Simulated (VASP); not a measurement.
# BaO2 (I4/mmm) in VASP: band structure with HSE06

Aim: the band structure of BaO2 with HSE06.

Everything below comes from runs of VASP 6.6.1. Logs are shortened: lines on timing, memory, paths and dates and some standing lists are left out, and cuts for length are marked.

### 1 The crystal as given

Symmetry: I4/mmm, No. 139, tetragonal system. Conventional cell: a = 3.802 Å, b = 3.802 Å, c = 6.779 Å, α = 90.00°, β = 90.00°, γ = 90.00°. Ba (site symmetry 4/mmm) is surrounded by 10 O at 2.65 to 2.79 Å. O (site symmetry 4mm) has 1 O at 1.48 Å as nearest neighbours.

### 2 Band structure, HSE06

Contents of POSCAR:

```
BaO2
1.0
   -1.9008000000      1.9008000000      3.3893000000
    1.9008000000     -1.9008000000      3.3893000000
    1.9008000000      1.9008000000     -3.3893000000
Ba O
1 2
Direct
    0.0000000000      0.0000000000      0.0000000000
    0.6093000000      0.6093000000      0.0000000000
    0.3907000000      0.3907000000      0.0000000000
```

Contents of INCAR.step1:

```
PREC = Accurate
ENCUT = 520
EDIFF = 1E-5
ISMEAR = 0
SIGMA = 0.02
LREAL = False
LASPH = True
NELM = 100
ALGO = Normal
ISIF = 2
LWAVE = True
LCHARG = False
GGA = PE
```

Contents of INCAR.step2:

```
PREC = Accurate
ENCUT = 520
EDIFF = 1E-7
ISMEAR = 0
SIGMA = 0.02
LREAL = False
LASPH = True
NELM = 100
ALGO = Normal
ISIF = 2
LWAVE = False
LCHARG = False
GGA = PE
LHFCALC = True
HFSCREEN = 0.2
PRECFOCK = Fast
ISTART = 1
```

Contents of KPOINTS:

```
regular mesh
0
Gamma
  6 6 6
```

Contents of KPOINTS_OPT:

```
path GXYSGZS1NPY1Z,XP
8
line-mode
reciprocal
 0.0000000000  0.0000000000  0.0000000000  G
 0.0000000000  0.0000000000  0.5000000000  X

 0.0000000000  0.0000000000  0.5000000000  X
-0.1572616499  0.1572616499  0.5000000000  Y

-0.1572616499  0.1572616499  0.5000000000  Y
-0.3286308249  0.3286308249  0.3286308249  S

-0.3286308249  0.3286308249  0.3286308249  S
 0.0000000000  0.0000000000  0.0000000000  G

 0.0000000000  0.0000000000  0.0000000000  G
 0.5000000000  0.5000000000 -0.5000000000  Z

 0.5000000000  0.5000000000 -0.5000000000  Z
 0.3286308249  0.6713691751 -0.3286308249  S1

 0.3286308249  0.6713691751 -0.3286308249  S1
 0.0000000000  0.5000000000  0.0000000000  N

 0.0000000000  0.5000000000  0.0000000000  N
 0.2500000000  0.2500000000  0.2500000000  P

 0.2500000000  0.2500000000  0.2500000000  P
 0.5000000000  0.5000000000 -0.1572616499  Y1

 0.5000000000  0.5000000000 -0.1572616499  Y1
 0.5000000000  0.5000000000 -0.5000000000  Z

 0.0000000000  0.0000000000  0.5000000000  X
 0.2500000000  0.2500000000  0.2500000000  P
```

Potentials or basis: VASP PAW PBE potentials, release 64 (Ba_sv, O).

Command:

```console
$ cat potpaw_PBE.64/Ba_sv/POTCAR potpaw_PBE.64/O/POTCAR > POTCAR
$ cp INCAR.step1 INCAR
$ mpirun -np 1 vasp_std > vasp.out
$ cp INCAR.step2 INCAR
$ mpirun -np 1 vasp_std > vasp.out
```

OUTCAR:

```text
PREC = Accurate
   ENCUT = 520
   EDIFF = 1E-7
   ISMEAR = 0
   LREAL = False
   LASPH = True
   NELM = 100
   ISIF = 2
   GGA = PE
   LHFCALC = True
   HFSCREEN = 0.2
   PRECFOCK = Fast
   ISTART = 1

 ion  position               nearest neighbor table
   1  0.000  0.000  0.000-   2 2.65   3 2.65   2 2.79   2 2.79   2 2.79   3 2.79   3 2.79   3 2.79
                             2 2.79   3 2.79
   2  0.609  0.609  0.000-   3 1.48   1 2.65   1 2.79   1 2.79   1 2.79   1 2.79
   3  0.391  0.391  0.000-   2 1.48   1 2.65   1 2.79   1 2.79   1 2.79   1 2.79

  LATTYP: Found a body centered tetragonal cell.
 ALAT       =     3.8016000000
 C/A-ratio  =     1.7830913300

  Lattice vectors:

 A1 = (  -1.9008000000,   1.9008000000,   3.3893000000)
 A2 = (   1.9008000000,  -1.9008000000,   3.3893000000)
 A3 = (   1.9008000000,   1.9008000000,  -3.3893000000)

Analysis of symmetry for initial positions (statically):
=====================================================================
 Subroutine PRICEL returns:
 Original cell was already a primitive cell.

 Routine SETGRP: Setting up the symmetry group for a
 body centered tetragonal supercell.

 Subroutine GETGRP returns: Found 16 space group operations
 (whereof 16 operations were pure point group operations)
 out of a pool of 16 trial point group operations.

The static configuration has the point symmetry D_4h.

Analysis of symmetry for dynamics (positions and initial velocities):
=====================================================================
 Subroutine PRICEL returns:
 Original cell was already a primitive cell.

 Routine SETGRP: Setting up the symmetry group for a
 body centered tetragonal supercell.

 Subroutine GETGRP returns: Found 16 space group operations
 (whereof 16 operations were pure point group operations)
 out of a pool of 16 trial point group operations.

The dynamic configuration has the point symmetry D_4h.

 Subroutine INISYM returns: Found 16 space group operations
 (whereof 16 operations are pure point group operations),
 and found     1 'primitive' translations

----------------------------------------------------------------------------------------

                                     Primitive cell

  volume of cell :      48.9827

  direct lattice vectors                    reciprocal lattice vectors
    -1.900800000  1.900800000  3.389300000     0.000000000  0.263047138  0.147523087
     1.900800000 -1.900800000  3.389300000     0.263047138  0.000000000  0.147523087
     1.900800000  1.900800000 -3.389300000     0.263047138  0.263047138  0.000000000

  length of vectors
     4.325902885  4.325902885  4.325902885     0.301590547  0.301590547  0.372004830

  position of ions in fractional coordinates (direct lattice)
     0.000000000  0.000000000  0.000000000
     0.609300000  0.609300000  0.000000000
     0.390700000  0.390700000  0.000000000

  ion indices of the primitive-cell ions
   primitive index   ion index
                 1           1
                 2           2
                 3           3

----------------------------------------------------------------------------------------

 KPOINTS: regular mesh

Automatic generation of k-mesh.
 Grid dimensions read from file:
 generate k-points for:    6    6    6

 Generating k-lattice:

  Cartesian coordinates                     Fractional coordinates (reciprocal lattice)
     0.000000000  0.043841190  0.024587181     0.166666667  0.000000000 -0.000000000
     0.043841190  0.000000000  0.024587181     0.000000000  0.166666667 -0.000000000
     0.043841190  0.043841190  0.000000000     0.000000000  0.000000000  0.166666667

  Length of vectors
     0.050265091  0.050265091  0.062000805

  Shift w.r.t. Gamma in fractional coordinates (k-lattice)
     0.000000000  0.000000000  0.000000000

 Subroutine IBZKPT returns following result:
 ===========================================

 Found     30 irreducible k-points:

 Following reciprocal coordinates:
            Coordinates               Weight
  0.000000  0.000000  0.000000      1.000000
  0.166667  0.000000  0.000000      8.000000
  0.333333  0.000000  0.000000      8.000000
  0.500000  0.000000  0.000000      4.000000
  0.166667  0.166667  0.000000      8.000000
  0.333333  0.166667  0.000000     16.000000
[... 16 lines left out ...]
 -0.333333 -0.333333  0.166667      8.000000
 -0.166667 -0.333333  0.166667      8.000000
 [... further k-points ...]
   k-points           NKPTS =     30   k-points in BZ     NKDIM =    216   number of bands    NBANDS=     15
   number of dos      NEDOS =    301   number of ions     NIONS =      3
   total plane-waves  NPLWV =  32768
   dimension x,y,z NGX =    32 NGY =   32 NGZ =   32
   dimension x,y,z NGXF=    64 NGYF=   64 NGZF=   64
   ions per type =               1   2
   NGX,Y,Z   is equivalent  to a cutoff of  12.30, 12.30, 12.30 a.u.
   NGXF,Y,Z  is equivalent  to a cutoff of  24.60, 24.60, 24.60 a.u.
 SYSTEM =  unknown system
   PREC   = accura    normal or accurate (medium, high low for compatibility)
   ISTART =      1    job   : 0-new  1-cont  2-samecut
   ICHARG =      0    charge: 1-file 2-atom 10-const
   ISPIN  =      1    spin polarized calculation?
   LNONCOLLINEAR =      F non collinear calculations
   LSORBIT =      F    spin-orbit coupling
   LASPH  =      T    aspherical Exc in radial PAW
   ENCUT  =  520.0 eV  38.22 Ry    6.18 a.u.   8.04  8.04  8.04*2*pi/ulx,y,z
   NELM   =    100;   NELMIN=  2; NELMDL=  0     # of ELM steps
   EDIFF  = 0.1E-06   stopping-criterion for ELM
   LREAL  =      F    real-space projection
   EDIFFG = 0.1E-05   stopping-criterion for IOM
   NSW    =      0    number of steps for IOM
   IBRION =     -1    ionic relax: 0-MD 1-quasi-New 2-CG
   NFREE  =      0    steps in history (QN), initial steepest desc. (CG)
   ISIF   =      2    stress and relaxation
   ISYM   =      3    0-nonsym 1-usesym 2-fastsym
   POTIM  = 0.5000    time-step for ionic-motion
   TEBEG  =    0.0;   TEEND  =   0.0 temperature during run
   PSTRESS=    0.0 pullay stress
   NELECT =      22.0000    total number of electrons
   NUPDOWN=      -1.0000    fix difference up-down
   EMIN   =  10.00;   EMAX   =-10.00  energy-range for DOS
   EFERMI =   0.00;   METHOD = LEGACY
   ISMEAR =     0;   SIGMA  =   0.02  broadening in eV -4-tet -1-fermi 0-gaus
   EFERMI_NEDOS =   21; number of points for ismear=-14 and -15
   IALGO  =     38    algorithm
   IMIX   =      1    mixing-type and parameters
     AMIX     =   0.40;   BMIX     =  1.00
     AMIX_MAG =   1.60;   BMIX_MAG =  1.00
  volume/ion in A,a.u.               =      16.33       110.18
  Fermi-wavevector in a.u.,A,eV,Ry     =   1.253723  2.369192 21.385913  1.571820
  Thomas-Fermi vector in A             =   2.387562
   LORBIT       =      0    0 simple, 1 ext, 2 COOP (PROOUT), +10 PAW based schemes
   GGA     = PE    functional components
   LHFCALC =     T    Hartree Fock is set to
   PRECFOCK=fast      Normal, Fast or Accurate (Low or Medium for compatibility)
   ENCUT4O =  -1.0   cutoff for four orbital integrals eV
   NKREDX  =     1    reduce k-point grid by
   NKREDY  =     1    reduce k-point grid by
   NKREDZ  =     1    reduce k-point grid by
   AEXX    =    0.2500 exact exchange contribution
   HFSCREEN=    0.2000 screening length (either q_TF or 0.3 A-1)
   HFSCREENC=   0.2000 screening length for correlation (either q_TF or 0.3 A-1)
   ENCUTFOCK=  -1.0 apply spherical cutoff to Coloumb kernel
   IVDW    =     0    specifies the selected vdW correction
   LEPSILON=     F    determine dielectric tensor
   LRPA    =     F    only Hartree local field effects (RPA)
 non-spin polarized calculation
 Gauss-broadening in eV      SIGMA  =   0.02
  energy-cutoff  :      520.00
  volume of cell :       48.98
 maximum number of plane-waves:      1335
  NGX = 20; NGY = 20; NGZ = 20

 number of electron      21.9999997 magnetization

 Free energy of the ion-electron system (eV)
  ---------------------------------------------------
  ext. energy  EPLUGINS =         0.00000000
  ---------------------------------------------------
  free energy    TOTEN  =       -21.53866289 eV

  energy without entropy =      -21.53866289  energy(sigma->0) =      -21.53866289

 E-fermi :   1.4200     XC(G=0):  -8.2207

 val. band max:        1.3229133368   @ k =   0.5000   0.5000   0.5000
 cond. band min:       5.0755841139   @ k =   0.5000   0.5000   0.5000
 fundamental gap:      3.7526707771
 Fermi energy:         1.4200483583

 k-point     1 :       0.0000    0.0000    0.0000
  band No.  band energies     occupation
      1     -26.3107      2.00000
      2     -20.8517      2.00000
      3     -14.2413      2.00000
      4      -9.9039      2.00000
      5      -9.9039      2.00000
      6      -9.8865      2.00000
      7      -4.7966      2.00000
      8      -2.3779      2.00000
      9      -2.3779      2.00000
     10       0.1046      2.00000
     11       0.1046      2.00000
     12       6.3077      0.00000
     13       7.7097      0.00000
     14       9.1891      0.00000
     15      10.5600      0.00000

 k-point     2 :       0.1667    0.0000    0.0000
  band No.  band energies     occupation
      1     -26.2294      2.00000
      2     -20.9635      2.00000
      3     -14.2891      2.00000
      4     -10.0435      2.00000
      5      -9.9725      2.00000
      6      -9.8495      2.00000
      7      -4.4295      2.00000
      8      -2.7435      2.00000
      9      -2.6947      2.00000
     10       0.2487      2.00000
     11       0.3085      2.00000
     12       6.8333      0.00000
     13       8.2276      0.00000
     14       8.6795      0.00000
     15      10.0812      0.00000
[... 365 lines left out ...]
      3     -14.8462      2.00000
      4     -10.4426      2.00000
      5      -9.9437      2.00000
      6      -9.8409      2.00000
      7      -3.3480      2.00000
      8      -3.3090      2.00000
      9      -2.3386      2.00000
     10       0.9498      2.00000
     11       1.0432      2.00000
     12       6.6573      0.00000
     13       6.9417      0.00000
     14       9.2238      0.00000
     15      10.2146      0.00000

 k-point    24 :      -0.1667   -0.3333    0.1667
  band No.  band energies     occupation
      1     -26.1379      2.00000
      2     -21.0507      2.00000
      3     -14.5764      2.00000
      4     -10.2302      2.00000
      5     -10.0945      2.00000
      6      -9.9729      2.00000
      7      -3.3451      2.00000
      8      -2.7521      2.00000
      9      -2.6986      2.00000
     10       0.7887      2.00000
     11       0.8237      2.00000
     12       6.2620      0.00000
     13       6.6827      0.00000
     14       9.0176      0.00000
     15      10.2331      0.00000

 [... further k-points ...]
[... 5 lines left out ...]
  --------------------------------------------------------------------------------------
  -------------------------------------------------------------------------------------
  Total        0.7494741      0.7494741      0.5449816      0.0000000      0.0000000      0.0000000
  in kB       24.5145735     24.5145735     17.8258210      0.0000000      0.0000000      0.0000000
  external PRESSURE =      22.2849893 kB  Pullay stress =       0.0000000 kB

 VOLUME and BASIS-vectors are now :
 -----------------------------------------------------------------------------
  energy-cutoff  :      520.00
  volume of cell :       48.98
      direct lattice vectors                 reciprocal lattice vectors
    -1.900800000  1.900800000  3.389300000     0.000000000  0.263047138  0.147523087
     1.900800000 -1.900800000  3.389300000     0.263047138  0.000000000  0.147523087
     1.900800000  1.900800000 -3.389300000     0.263047138  0.263047138  0.000000000

 POSITION                                       TOTAL-FORCE (eV/Angst)
 -----------------------------------------------------------------------------------
      0.00000      0.00000      0.00000        -0.000000     -0.000000     -0.000000
      0.00000      0.00000      4.13020         0.000000      0.000000     -0.432545
      0.00000      0.00000      2.64840         0.000000      0.000000      0.432545
 -----------------------------------------------------------------------------------
    total drift:                               -0.000000     -0.000000      0.000000

  FREE ENERGIE OF THE ION-ELECTRON SYSTEM (eV)
  ---------------------------------------------------
  free  energy   TOTEN  =       -21.5386628870 eV

  energy  without entropy=      -21.5386628870  energy(sigma->0) =      -21.53866289
```

Run time: 2 h. Hardware: 1 thread of Intel Xeon 6975P-C (Granite Rapids), shared host; peak memory 0.35 GiB.

What came out:

| Property | Result |
| --- | --- |
| Free energy | -21.5387 eV |
| Pressure | 2.2 GPa |
| Largest force | 0.433 eV/Å |
| Band gap on the k mesh | 3.75 eV, direct |
| Band gap along the path | 3.75 eV, direct |

Forces in eV/Å, atoms in the order of the input:
```
Ba   0.000  0.000  0.000
O    0.000  0.000 -0.433
O    0.000  0.000  0.433
```

Stress tensor (GPa, compression positive):
```
2.45 0.00 0.00
0.00 2.45 0.00
0.00 0.00 1.78
```

Levels at the corners of the path, in eV from the valence-band top:
| point | band 7 | band 8 | band 9 | band 10 | band 11 | band 12 | band 13 | band 14 | band 15 |
| --- | --- | --- | --- | --- | --- | --- | --- | --- | --- |
| Γ | -6.12 | -3.70 | -3.70 | -1.22 | -1.22 | 4.98 | 6.39 | 7.87 | 9.24 |
| X | -5.48 | -3.35 | -3.29 | -2.34 | -0.25 | 7.51 | 8.10 | 8.42 | 9.82 |
| X | -5.48 | -3.35 | -3.29 | -2.34 | -0.25 | 7.51 | 8.10 | 8.42 | 9.82 |
| Y | -5.39 | -4.25 | -3.45 | -1.57 | -0.19 | 7.23 | 7.83 | 8.59 | 9.29 |
| Y | -5.39 | -4.25 | -3.45 | -1.57 | -0.19 | 7.23 | 7.83 | 8.59 | 9.28 |
| S | -5.31 | -4.65 | -4.57 | -0.28 | -0.18 | 6.22 | 6.75 | 7.73 | 9.55 |
| S | -5.31 | -4.65 | -4.57 | -0.28 | -0.18 | 6.22 | 6.75 | 7.73 | 9.54 |
| Γ | -6.12 | -3.70 | -3.70 | -1.22 | -1.22 | 4.98 | 6.39 | 7.87 | 9.18 |
| Γ | -6.12 | -3.70 | -3.70 | -1.22 | -1.22 | 4.98 | 6.39 | 7.87 | 9.14 |
| Z | -5.05 | -3.67 | -3.67 | 0.00 | 0.00 | 3.75 | 6.81 | 7.75 | 9.88 |
| Z | -5.05 | -3.67 | -3.67 | 0.00 | 0.00 | 3.75 | 6.81 | 7.75 | 9.88 |
| S1 | -5.31 | -4.65 | -4.57 | -0.28 | -0.18 | 6.22 | 6.75 | 7.73 | 9.53 |
| S1 | -5.31 | -4.65 | -4.57 | -0.28 | -0.18 | 6.22 | 6.75 | 7.73 | 9.54 |
| N | -5.01 | -4.89 | -4.63 | -0.46 | -0.35 | 5.16 | 6.82 | 7.87 | 8.99 |
| N | -5.01 | -4.89 | -4.63 | -0.46 | -0.35 | 5.16 | 6.82 | 7.87 | 8.99 |
| P | -4.59 | -3.41 | -3.41 | -1.21 | -1.21 | 5.74 | 8.28 | 8.28 | 8.45 |
| P | -4.59 | -3.41 | -3.41 | -1.21 | -1.21 | 5.74 | 8.28 | 8.28 | 8.45 |
| Y1 | -5.39 | -4.25 | -3.45 | -1.57 | -0.19 | 7.23 | 7.83 | 8.59 | 9.29 |
| Y1 | -5.39 | -4.25 | -3.45 | -1.57 | -0.19 | 7.23 | 7.83 | 8.59 | 9.29 |
| Z | -5.05 | -3.67 | -3.67 | 0.00 | 0.00 | 3.75 | 6.81 | 7.75 | 9.89 |
| X | -5.48 | -3.35 | -3.29 | -2.34 | -0.25 | 7.51 | 8.10 | 8.42 | 9.82 |
| P | -4.59 | -3.41 | -3.41 | -1.21 | -1.21 | 5.74 | 8.28 | 8.28 | 8.45 |

Caveat: the PAW data sets were made with another functional, which shifts forces and pressure a little; spin-orbit coupling is left out, which moves the levels of the heavy elements.
